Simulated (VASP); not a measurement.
A run of VASP 6.6.1:

Contents of INCAR:

```
ALGO = Fast
EDIFF = 1E-7
ENCUT = 520
GGA = PE
ISIF = 2
ISMEAR = 0
IVDW = 12
LASPH = T
LCHARG = F
LREAL = F
LWAVE = F
NBANDS = 17
NELM = 100
PREC = Accurate
SIGMA = 0.03
```

File KPOINTS:

```
k-points
0
Gamma
  10 10 10
```

POSCAR

```
GeSe
1.0
    0.0000000000      2.7925484023      2.7925484023
    2.7925484023      0.0000000000      2.7925484023
    2.7925484023      2.7925484023      0.0000000000
Ge Se
1 1
Direct
    0.0208053690     -0.0208053690     -0.0346994881
    0.4808652043      0.5191347957      0.5319132823
```

Potentials or basis: VASP PAW PBE potentials, release 64 (Ge_d, Se).

Command:

```console
$ cat potpaw_PBE.64/Ge_d/POTCAR potpaw_PBE.64/Se/POTCAR > POTCAR
$ mpirun -np 1 vasp_std > vasp.out
```

Hardware: 1 thread of Intel(R) Xeon(R) 6975P-C (Granite Rapids), on a shared host.

Task: Estimate the wall time of this run.

Result: Wall time 100 s on 1 thread of Intel(R) Xeon(R) 6975P-C (Granite Rapids) (shared host), peak memory 0.34 GiB. Counts: scf iterations 13, k points 282.
